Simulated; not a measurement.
## Field gradients at the nuclei in BaTiO3

The cell is an entry of the Crystallography Open Database (COD).

```
Ba Ti O
1.0
     3.99980    0.00000    0.00000
     0.00000    3.99980    0.00000
     0.00000    0.00000    4.01800
Ba Ti O
1 1 3
Cartesian
  0.0000 0.0000 0.0000
  1.9999 1.9999 1.9367
  1.9999 1.9999 0.0643
  1.9999 0.0000 2.0693
  0.0000 1.9999 2.0693
```

Sites (sets of like atoms) are named by element and the number of their first atom in this list.

All values are calculated (DFT, PBE, plane waves and PAW, scalar-relativistic, 420 eV cutoff, Γ-centred 8×8×8 k-points, Fermi–Dirac smearing 0.02 eV), not measured.

V_zz is the principal component of the electric field gradient with the largest magnitude, η = (V_xx − V_yy)/V_zz and C_Q = eQV_zz/h.

Ba-135: I = 3/2, Q = 153.0 mb; ⁴⁷Ti: I = 5/2, Q = 302.0 mb; ¹⁷O: I = 5/2, Q = -25.58 mb. Q values from Pyykkö, Mol. Phys. 116, 1328 (2018).

Problem. Which values are expected at the nuclei?

Solution. 

| site | atoms (order as listed) | first shell | V_zz (10²¹ V/m²) | η | C_Q (MHz) |
| --- | --- | --- | --- | --- | --- |
| Ba | 1 | 12 O at 2.79–2.88 Å | -0.46 | 0.00 | -1.70 |
| Ti | 2 | 6 O at 1.87–2.15 Å | -0.12 | 0.00 | -0.854 |
| O3 | 3 | 2 Ti at 1.87–2.15 Å, angle 180°; also 4 Ba at 2.83 Å | 1.73 | 0.00 | -1.07 |
| O4 | 4, 5 | 2 Ti at 2.00 Å, angle 172°; also 4 Ba at 2.79–2.88 Å | 2.81 | 0.03 | -1.74 |

An axis of threefold or higher order runs through Ba, Ti and O3, so V_zz lies along it and η is zero. At O4 V_zz points along the line of its two bonds (within 1°).

The largest force is 0.4 eV/Å, so the atoms aren't at the calculated equilibrium and relaxing them would move these values. Without spin–orbit coupling (the program notes it for Ba) the gradients can shift by some per cent, and by up to a factor of two, as the program warns.

The run behind this (5 atoms in its input) took 13 s on one thread of Intel Xeon Platinum 8488C (Sapphire Rapids), with a peak memory of 0.55 GiB. Launch command: `dft run input.yaml --threads 1 --pin off --max-ram 3072MiB --backend cpu --events-out ev --progress --plain --runs-dir out`. The host was shared with other jobs. The program was a development build.
